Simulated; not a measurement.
# BiBr3: 209Bi nuclear quadrupole resonance

Cell: a computed structure from the Materials Project (it need not be an observed phase), atoms as given.

Space group P2_1/c (No. 14); a = 7.2907, b = 10.2443, c = 8.2683 Å, β = 108.22°.

| site | Wyckoff | site symmetry | x | y | z |
| --- | --- | --- | --- | --- | --- |
| Bi | 4e | 1 | 0.9707 | 0.8159 | 0.8351 |
| Br5 | 4e | 1 | 0.6835 | 0.7508 | 0.0389 |
| Br8 | 4e | 1 | 0.2125 | 0.5920 | 0.1681 |
| Br12 | 4e | 1 | 0.7966 | 0.0593 | 0.8111 |

One atom of each set is listed.

Level of theory: DFT, r2SCAN, plane waves and PAW, scalar-relativistic, 500 eV cutoff, Γ-centred 4×3×4 k-points, Fermi–Dirac smearing 0.02 eV.

209Bi: I = 9/2, Q = -516.0 mb (year-2017 value). Static lattice, zero field.

(1) At which frequencies do the 209Bi NQR lines lie?

Answers

(1) For I = 9/2 and η = 0 the lines are |C_Q|/24 times 1, 2, 3 and 4; η shifts the lowest up most. At large η the states mix, and weaker lines appear at sums of the main ones; lines under 5 % of the strongest are left out.

| site | atoms | V_zz (10²¹ V/m²) | C_Q (MHz) | η | line frequencies (MHz) |
| --- | --- | --- | --- | --- | --- |
| Bi | 4 | -17.70 | 221 | 0.97 | 22.4, 23.1, 32.8, 33.9, 45.5 |

The largest force is 0.3 eV/Å, so the atoms aren't at the calculated equilibrium and relaxing them would move these values. Spin–orbit coupling is left out, which by the program's warning shifts gradients at and beside heavy atoms such as Bi by some per cent, and by up to a factor of two. Newer work puts Q(²⁰⁹Bi) near −420 mb, which would lower these couplings by about a fifth.

Cost: the run behind this (16 atoms in its input) took 3.4 min of wall time on one thread of Arm Neoverse V1. The command was `dft run input.yaml --threads 1 --pin off --max-ram 2560MiB --backend cpu --events-out ev --progress --plain --runs-dir out`. The host was shared, so the time is rough. The program was a development build.
